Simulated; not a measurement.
**ZnSnO₃: frozen normal mode**

The calculation used DFT PBE, scalar-relativistic, plane waves, PAW. Cutoff 420 eV, Γ-centred 6×6×6 k-points, Gaussian smearing of 0.05 eV. No spin polarisation. Energies are free energies at this smearing, counted from the undisturbed cell; pressure is positive in compression.

Reference structure (relaxed at this level; it needn't be the usual structure):

```
CELL_PARAMETERS angstrom
2.68581 1.55065 4.75938
-2.68581 1.55065 4.75938
0.00000 -3.10131 4.75938
ATOMIC_POSITIONS crystal
Zn 0.36636 0.36636 0.36636
Zn 0.63364 0.63364 0.63364
Sn 0.15017 0.15017 0.15017
Sn 0.84983 0.84983 0.84983
O 0.05055 0.44547 0.75978
O 0.75978 0.05055 0.44547
O 0.44547 0.75978 0.05055
O 0.94945 0.55453 0.24022
O 0.55453 0.24022 0.94945
O 0.24022 0.94945 0.55453
```

A zone-centre mode of this cell is frozen in: each atom moves by x times its row below, so x is the largest displacement.
```
atom ux uy uz
 Zn1  -0.071  -0.030   0.000
 Zn2  -0.071  -0.030   0.000
 Sn3  -0.113  -0.120   0.000
 Sn4  -0.113  -0.120   0.000
  O5   0.543   0.374  -0.751
  O6   0.327   0.175   0.712
  O7   0.262   0.462   0.040
  O8   0.543   0.374  -0.751
  O9   0.262   0.462   0.040
 O10   0.327   0.175   0.712
```

| x (Å) | ΔE (meV/cell) |
| --- | --- |
| -0.3000 | 2234.3 |
| -0.1500 | 520.1 |
| 0.0000 | 0.0 |
| 0.0375 | 31.8 |
| 0.0750 | 127.6 |
| 0.1125 | 289.4 |
| 0.1875 | 823.9 |
| 0.2250 | 1206.2 |
| 0.2625 | 1673.7 |

Problem. Predict the pressure (GPa) at each point.

Solution.
```
  x (Å) pressure (GPa)
-0.3000            10.5
-0.1500             2.5
 0.0000             0.0
 0.0375             0.1
 0.0750             0.6
 0.1125             1.4
 0.1875             4.0
 0.2250             5.8
 0.2625             8.0
```

Cost: 9 runs of about 9.5 core-minutes in all, on Intel Xeon Processor @ 2.70GHz (shared hosts).